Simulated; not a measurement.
# LiBr: the cell at several levels of theory, part 3 of 4

Plane waves. The steps go on from the part before.

**5. LDA: cell and atoms**

The cell of step 2 is the starting point.

input.yaml

```yaml
crystal:
  lattice:
    - [4.1891533471, 0.0, 0.0]
    - [-2.0945766736, 3.627913219, 0.0]
    - [0.0, 0.0, 6.7504083495]
  atoms:
    - { symbol: Li, position: [0.6666666667, 0.3333333333, 0.8770560267] }
    - { symbol: Li, position: [0.3333333333, 0.6666666667, 0.3770560267] }
    - { symbol: Br, position: [0.6666666667, 0.3333333333, 0.4979419733] }
    - { symbol: Br, position: [0.3333333333, 0.6666666667, 0.9979419733] }
kpoints:
  mp_grid: { grid: [6, 6, 4] }
hamiltonian:
  xc: lda
scf:
  occupations: { method: fermi_dirac, width: 0.02 }
relax:
  f_tol: 0.005
  cell: {}
```

Run with:

```console
> dft run input.yaml --threads 2 --pin off --max-ram 29491MiB --backend cpu --events-out ev --progress --plain --runs-dir out
```

The program printed:

```text
Engine: dft, x86_64-unknown-linux-gnu
Pseudopotentials: kind: paw
Pseudopotential: Li, paw, valence charge 3, recommended cutoff 420 eV (normal), Li.paw
Pseudopotential: Br, paw, valence charge 7, recommended cutoff 420 eV (normal), Br.paw
Functional definition: SPW92
  exchange = slater_x
  correlation = pw_c
Crystal: 4 atoms, lattice volume = 102.592 Å³
Basis set: ecut = 420 eV, 1985 PW (Γ)
Bands: 14, of which v1, the nominal top of the filled ones, is band 10 counted from 1 (9 counted from 0)
Symmetry: 12 space group operations
Space group: P63mc (ITA 186), of the structure as read, at distance tolerance 4.7e-5 Å
k-points: 21 of 144 (time reversal used)
Non-local potential: Li, projectors of the file, l = 0: 3, l = 1: 2, l = 2: 1
Non-local potential: Br, projectors of the file, l = 0: 2, l = 1: 2, l = 2: 2
PAW form: soft (Blöchl's): semilocal exchange-correlation on the pseudo side does not see the compensation charge
PAW frozen core: Br, regenerated for the run's functional, and the local potential with it (the file was generated under x = pbe(κ = 0.804, μ = 0.2195149727645171), c = pbe(β = 0.06672455060314922))
PAW one-centre angular grid: Li, 110 points (default); XC on 64 Gauss nodes
PAW one-centre angular grid: Br, 110 points (default); XC on 64 Gauss nodes
Initial density: superposition of atomic densities (neutral atoms: chi_scale 0, normalization atom), corrected by the library's trained network
Initial wavefunctions: pseudopotential atomic-orbital guess
Functional: x = slater, c = lda
SCF iter   1: F=—  HF=-5797.166696 eV  |F-HF|=—  |Δ(HF+E_count)|=         —  Δρ=4.37e-3  dr2=9.31e-3  ethr=1.77e-3  ⟨swp⟩=5.9  Hψ=1771  notcnv=0
preconditioner: auto → Resta (q_TF=auto, 2.078 Å⁻¹)  ε∞=2.7  [insulator: Δε(μ)=4.545 eV  Ē_g=11.297 eV  σ=0.020 eV  W_gap=1.00  n_scr=22 (ndim 8)  ℏωp=14.7 eV  f_vac=0.040  D(μ)=0.00/eV (n_scr^D=0)  ε∞_Penn≈2.7]
SCF iter   2: F=—  HF=-5797.158216 eV  |F-HF|=—  |Δ(HF+E_count)|=   8.48e-3  Δρ=2.18e-3  dr2=3.05e-3  ethr=4.65e-5  ⟨swp⟩=2.0  Hψ=751  notcnv=0
SCF iter   3: F=—  HF=-5797.156410 eV  |F-HF|=—  |Δ(HF+E_count)|=   1.81e-3  Δρ=3.59e-4  dr2=1.15e-4  ethr=1.52e-5  ⟨swp⟩=2.0  Hψ=576  notcnv=0
SCF iter   4: F=—  HF=-5797.156427 eV  |F-HF|=—  |Δ(HF+E_count)|=   1.68e-5  Δρ=6.67e-5  dr2=9.93e-6  ethr=5.74e-7  ⟨swp⟩=1.0  Hψ=294  notcnv=0
SCF iter   5: F=—  HF=-5797.156431 eV  |F-HF|=—  |Δ(HF+E_count)|=   4.17e-6  Δρ=1.65e-5  dr2=3.09e-7  ethr=4.96e-8  ⟨swp⟩=2.4  Hψ=422  notcnv=0
SCF iter   6: F=-5797.156431 eV  HF=-5797.156431 eV  |F-HF|=6.57e-9  |Δ(HF+E_count)|=   3.82e-7  Δρ=2.67e-6  dr2=1.31e-8  ethr=5.00e-10  ⟨swp⟩=5.0  Hψ=1103  notcnv=0
SCF 1 converged in 6 iterations: F = -5797.156431 eV  dr2 = 1.31e-8
relax step   1: F+E_penalty+E_count = -5797.15643121 eV  Δ(F+E_penalty+E_count) = +0.000e0 eV  max|allowed force component| = 7.771e-5 eV/Å  Δτ_max = 0.0000 Å  P = -2.111 GPa  Ω = 102.592 Å³  (6 SCF iters, dr2 threshold 1.00e-7 eV, accepted)
Crystal: 4 atoms, lattice volume = 94.521 Å³
Basis set: ecut = 420 eV, 1809 PW (Γ)
Initial density: handed on by an earlier stage of this run
Initial wavefunctions: those handed on with the density
iter 1 solved again at ethr=3.38e-5 eV; its pass at ethr=3.10e-3 eV (dr2=6.76e-3 eV) is discarded
SCF iter   1: F=—  HF=-5797.232590 eV  |F-HF|=—  |Δ(HF+E_count)|=         —  Δρ=1.97e-3  dr2=6.80e-3  ethr=3.38e-5  ⟨swp⟩=2.5  Hψ=2289  notcnv=0
preconditioner: auto → Resta (q_TF=auto, 2.106 Å⁻¹)  ε∞=2.7  [insulator: Δε(μ)=4.741 eV  Ē_g=11.562 eV  σ=0.020 eV  W_gap=1.00  n_scr=22 (ndim 8)  ℏωp=15.3 eV  f_vac=0.013  D(μ)=0.00/eV (n_scr^D=0)  ε∞_Penn≈2.7]
SCF iter   2: F=—  HF=-5797.230692 eV  |F-HF|=—  |Δ(HF+E_count)|=   1.90e-3  Δρ=1.12e-3  dr2=2.42e-3  ethr=3.38e-5  ⟨swp⟩=1.9  Hψ=345  notcnv=0
SCF iter   3: F=—  HF=-5797.229777 eV  |F-HF|=—  |Δ(HF+E_count)|=   9.15e-4  Δρ=1.70e-4  dr2=4.58e-5  ethr=1.21e-5  ⟨swp⟩=2.9  Hψ=487  notcnv=0
SCF iter   4: F=—  HF=-5797.229777 eV  |F-HF|=—  |Δ(HF+E_count)|=   4.06e-7  Δρ=5.54e-5  dr2=2.73e-6  ethr=2.29e-7  ⟨swp⟩=2.3  Hψ=507  notcnv=0
SCF iter   5: F=-5797.229779 eV  HF=-5797.229779 eV  |F-HF|=1.64e-10  |Δ(HF+E_count)|=   2.09e-6  Δρ=8.81e-6  dr2=6.58e-8  ethr=2.00e-9  ⟨swp⟩=5.0  Hψ=1123  notcnv=0
SCF 2 converged in 5 iterations: F = -5797.229779 eV  dr2 = 6.58e-8
relax step   2: F+E_penalty+E_count = -5797.22977886 eV  Δ(F+E_penalty+E_count) = -7.335e-2 eV  max|allowed force component| = 1.572e-3 eV/Å  Δτ_max = 0.0020 Å  P = -0.646 GPa  Ω = 94.521 Å³  energy of the carried Pulay correction = +9.622e-4 eV  (5 SCF iters, dr2 threshold 4.00e-7 eV, accepted)
Crystal: 4 atoms, lattice volume = 91.351 Å³
Basis set: ecut = 420 eV, 1785 PW (Γ)
iter 1 solved again at ethr=6.00e-6 eV; its pass at ethr=3.10e-3 eV (dr2=1.20e-3 eV) is discarded
SCF iter   1: F=—  HF=-5797.235868 eV  |F-HF|=—  |Δ(HF+E_count)|=         —  Δρ=8.52e-4  dr2=1.20e-3  ethr=6.00e-6  ⟨swp⟩=3.1  Hψ=2249  notcnv=0
preconditioner: auto → Resta (q_TF=auto, 2.118 Å⁻¹)  ε∞=2.8  [insulator: Δε(μ)=4.835 eV  Ē_g=11.683 eV  σ=0.020 eV  W_gap=1.00  n_scr=22 (ndim 8)  ℏωp=15.5 eV  f_vac=0.014  D(μ)=0.00/eV (n_scr^D=0)  ε∞_Penn≈2.8]
SCF iter   2: F=—  HF=-5797.235539 eV  |F-HF|=—  |Δ(HF+E_count)|=   3.29e-4  Δρ=4.84e-4  dr2=4.33e-4  ethr=6.00e-6  ⟨swp⟩=1.0  Hψ=294  notcnv=0
SCF iter   3: F=—  HF=-5797.235380 eV  |F-HF|=—  |Δ(HF+E_count)|=   1.59e-4  Δρ=6.63e-5  dr2=6.63e-6  ethr=2.17e-6  ⟨swp⟩=2.0  Hψ=428  notcnv=0
SCF iter   4: F=—  HF=-5797.235383 eV  |F-HF|=—  |Δ(HF+E_count)|=   2.92e-6  Δρ=2.16e-5  dr2=3.84e-7  ethr=2.00e-9  ⟨swp⟩=4.0  Hψ=1373  notcnv=0
SCF iter   5: F=-5797.235384 eV  HF=-5797.235384 eV  |F-HF|=6.04e-10  |Δ(HF+E_count)|=   2.98e-7  Δρ=3.47e-6  dr2=1.01e-8  ethr=1.92e-9  ⟨swp⟩=2.1  Hψ=1120  notcnv=0
SCF 3 converged in 5 iterations: F = -5797.235384 eV  dr2 = 1.01e-8
relax step   3: F+E_penalty+E_count = -5797.23538355 eV  Δ(F+E_penalty+E_count) = -5.605e-3 eV  max|allowed force component| = 1.200e-3 eV/Å  Δτ_max = 0.0016 Å  P = +0.146 GPa  Ω = 91.351 Å³  energy of the carried Pulay correction = +1.362e-3 eV  (5 SCF iters, dr2 threshold 4.00e-7 eV, accepted)
Crystal: 4 atoms, lattice volume = 91.875 Å³
iter 1 solved again at ethr=2.15e-7 eV; its pass at ethr=3.10e-3 eV (dr2=4.29e-5 eV) is discarded
SCF iter   1: F=—  HF=-5797.235581 eV  |F-HF|=—  |Δ(HF+E_count)|=         —  Δρ=1.72e-4  dr2=3.99e-5  ethr=2.15e-7  ⟨swp⟩=3.5  Hψ=2095  notcnv=0
preconditioner: auto → Resta (q_TF=auto, 2.116 Å⁻¹)  ε∞=2.8  [insulator: Δε(μ)=4.815 eV  Ē_g=11.666 eV  σ=0.020 eV  W_gap=1.00  n_scr=22 (ndim 8)  ℏωp=15.5 eV  f_vac=0.020  D(μ)=0.00/eV (n_scr^D=0)  ε∞_Penn≈2.8]
SCF iter   2: F=—  HF=-5797.235571 eV  |F-HF|=—  |Δ(HF+E_count)|=   9.97e-6  Δρ=9.79e-5  dr2=1.47e-5  ethr=2.00e-7  ⟨swp⟩=1.0  Hψ=294  notcnv=0
SCF iter   3: F=—  HF=-5797.235566 eV  |F-HF|=—  |Δ(HF+E_count)|=   4.60e-6  Δρ=1.33e-5  dr2=1.49e-7  ethr=7.37e-8  ⟨swp⟩=2.0  Hψ=502  notcnv=0
SCF iter   4: F=-5797.235566 eV  HF=-5797.235566 eV  |F-HF|=5.13e-9  |Δ(HF+E_count)|=   6.36e-8  Δρ=2.11e-6  dr2=5.83e-9  ethr=2.79e-10  ⟨swp⟩=4.6  Hψ=995  notcnv=0
SCF 4 converged in 4 iterations: F = -5797.235566 eV  dr2 = 5.83e-9
relax step   4: F+E_penalty+E_count = -5797.23556606 eV  Δ(F+E_penalty+E_count) = -1.825e-4 eV  max|allowed force component| = 7.751e-4 eV/Å  Δτ_max = 0.0016 Å  P = +0.004 GPa  Ω = 91.875 Å³  energy of the carried Pulay correction = +1.295e-3 eV  (4 SCF iters, dr2 threshold 5.57e-8 eV, accepted)
Initial wavefunctions: pseudopotential atomic-orbital guess (no wavefunctions were taken with the density)
iter 1 solved again at ethr=1.26e-7 eV; its pass at ethr=3.10e-3 eV (dr2=2.52e-5 eV) is discarded
SCF iter   1: F=—  HF=-5797.234177 eV  |F-HF|=—  |Δ(HF+E_count)|=         —  Δρ=9.17e-5  dr2=1.05e-6  ethr=1.26e-7  ⟨swp⟩=4.2  Hψ=2736  notcnv=0
preconditioner: auto → Resta (q_TF=auto, 2.116 Å⁻¹)  ε∞=2.8  [insulator: Δε(μ)=4.815 eV  Ē_g=11.665 eV  σ=0.020 eV  W_gap=1.00  n_scr=22 (ndim 8)  ℏωp=15.5 eV  f_vac=0.019  D(μ)=0.00/eV (n_scr^D=0)  ε∞_Penn≈2.8]
SCF iter   2: F=—  HF=-5797.234176 eV  |F-HF|=—  |Δ(HF+E_count)|=   9.18e-7  Δρ=4.82e-5  dr2=2.90e-7  ethr=5.27e-9  ⟨swp⟩=2.0  Hψ=352  notcnv=0
SCF iter   3: F=—  HF=-5797.234176 eV  |F-HF|=—  |Δ(HF+E_count)|=   2.19e-7  Δρ=9.63e-7  dr2=5.94e-10  ethr=1.45e-9  ⟨swp⟩=1.8  Hψ=378  notcnv=0
SCF iter   4: F=—  HF=-5797.234176 eV  |F-HF|=—  |Δ(HF+E_count)|=  1.96e-10  Δρ=2.99e-7  dr2=7.84e-11  ethr=1.00e-12  ⟨swp⟩=5.8  Hψ=1241  notcnv=0
SCF iter   5: F=-5797.234176 eV  HF=-5797.234176 eV  |F-HF|=7.28e-12  |Δ(HF+E_count)|=  3.37e-11  Δρ=6.80e-8  dr2=7.22e-12  ethr=1.00e-12  ⟨swp⟩=4.0  Hψ=926  notcnv=0
SCF 5 converged in 5 iterations: F = -5797.234176 eV  dr2 = 7.22e-12
relax step   5: F+E_penalty+E_count = -5797.23417630 eV  Δ(F+E_penalty+E_count) = +1.390e-3 eV  max|allowed force component| = 7.738e-4 eV/Å  Δτ_max = 0.0000 Å  P = +0.006 GPa  Ω = 91.875 Å³  stress off target by 7.30e-3 GPa  SCF on the basis re-selected at this cell (its energy is not comparable with the rows above)  (5 SCF iters)
basis re-selected at this cell: Δ(F+E_penalty+E_count) = +1.390e-3 eV, ΔP = +0.002 GPa vs the last step (what re-selecting the basis moved, of the pressure what is left beyond the Pulay correction that the steps carried, after the strain that the cell walked since its last selection, with what the two solves' SCF thresholds leave and, on support functions, any second-order correction that the steps lacked; it is no measure of the basis error at this ecutwfc). The dense FFT grid was sized anew with the basis: this SCF ran on 30×30×45 points, the steps before it on 30×30×48, so part of this shift can come from that change (see relax.cell in the input reference). This SCF's stress stands 7.30e-3 GPa from its target on what of the cell is left free (relax.cell.stress_tol is 5.00e-2 GPa) and its largest allowed force component is 7.74e-4 eV/Å (relax.f_tol is 5.00e-3 eV/Å): within both
SCF converged after 5 iterations
Free energy (F): -5797.234176 eV
Harris-Foulkes:  -5797.234176 eV  (|F-HF|=7.28e-12)
Internal energy: -5797.234176 eV  (E = F + TS)
E sigma→0 (E₀):  -5797.234176 eV
Fermi energy:    3.024643 eV
--- Per-component energies (eV) ---
  E_band       = -223.467236
  E_kinetic    = 314.151181
  E_local      = -727.333231  (includes V_loc(G=0)·N_el)
  E_nonlocal   = 78.081575
  E_hartree    = 199.281805
  E_xc         = -545.600937
  E_vxc        = -239.751341  (∫ρ·V_xc dr)
  E_paw        = -4358.360118  (= ΣΔE_a)
  E_vpaw       = -47.179095  (= ΣTr[D̂ρ^β])
  E_aug_tail   = 0.000037  (compensation charges beyond the density's cutoff)
  E_ewald      = -757.867510
  E_core_change = 0.413023  (= ΣΔE_core)
  E_smearing   = -0.000000  (= −TS)
  E_closure    = 0.000000  (closes the sum)
  Σ components = -5797.234176   (vs F -5797.234176, Δ=0.00e0)
--- Forces (eV/Å), atoms counted from 1 ---
  atom   1  Li     0.00000000     0.00000000    -0.00077384
  atom   2  Li     0.00000000    -0.00000000    -0.00077384
  atom   3  Br    -0.00000000    -0.00000000     0.00077371
  atom   4  Br     0.00000000     0.00000000     0.00077371
  max |Σ_I F_I| component: 2.59e-7 eV/Å
--- Stress (GPa, compression-positive) ---
        0.007301      -0.000000      -0.000000
       -0.000000       0.007301       0.000000
       -0.000000       0.000000       0.003924
  P = ⅓ Tr σ = 0.0062 GPa (0.062 kbar)
--- Relaxed structure (4 steps of the walk, 4 accepted, 1 SCFs on fresh bases) ---
  F+E_penalty+E_count = -5797.23417630 eV   max|allowed force component| = 7.738e-4 eV/Å   (the final SCF, on the basis selected at the relaxed cell)
  cell:  # Å, volume = 91.8747 Å³
    - [4.045849534245916, 2.7879953623594523e-11, 3.676667860234715e-33]
    - [-2.022924767147103, 3.5038084765324617, -1.0423119880804112e-33]
    - [5.924588422858878e-33, 1.0368029740003035e-32, 6.4810572581049835]
  atoms:
    - { symbol: Li, position: [0.6666666666666666, 0.3333333333333333, 0.8778245935084005] }
    - { symbol: Li, position: [0.3333333333333333, 0.6666666666666665, 0.3778245935084003] }
    - { symbol: Br, position: [0.6666666666666666, 0.3333333333333333, 0.4971734064915997] }
    - { symbol: Br, position: [0.3333333333333333, 0.6666666666666665, 0.9971734064915995] }
```

It took 4.7 s on 2 threads of AMD EPYC 7R13 (Zen 3), shared host; peak memory 0.51 GiB.

Ionic steps:

| step | energy change (meV/atom) | largest force (eV/Å) | pressure (GPa) | volume (Å³/atom) |
| --- | --- | --- | --- | --- |
| 1 | 0.0 | 0.0001 | -2.11 | 25.648 |
| 2 | -18.3 | 0.0016 | -0.65 | 23.630 |
| 3 | -19.7 | 0.0012 | 0.15 | 22.838 |
| 4 | -19.8 | 0.0008 | 0.00 | 22.969 |
| 5 | -19.4 | 0.0008 | 0.01 | 22.969 |

Step 5 solves the same cell on a plane-wave basis chosen anew, so the energy can jump there without a move.

The table lists every geometry solved, with passes on a fresh basis, whose energies don't compare exactly with the rows above.

```
                       before   after    change
                a (Å)   4.189   4.046   -3.42 %
                c (Å)   6.750   6.481   -3.99 %
     volume (Å³/atom)  25.648  22.969  -10.45 %
shortest distance (Å)   2.553   2.461   -3.60 %
          space group  P6_3mc  P6_3mc      same
```

[end of part 3 of 4]
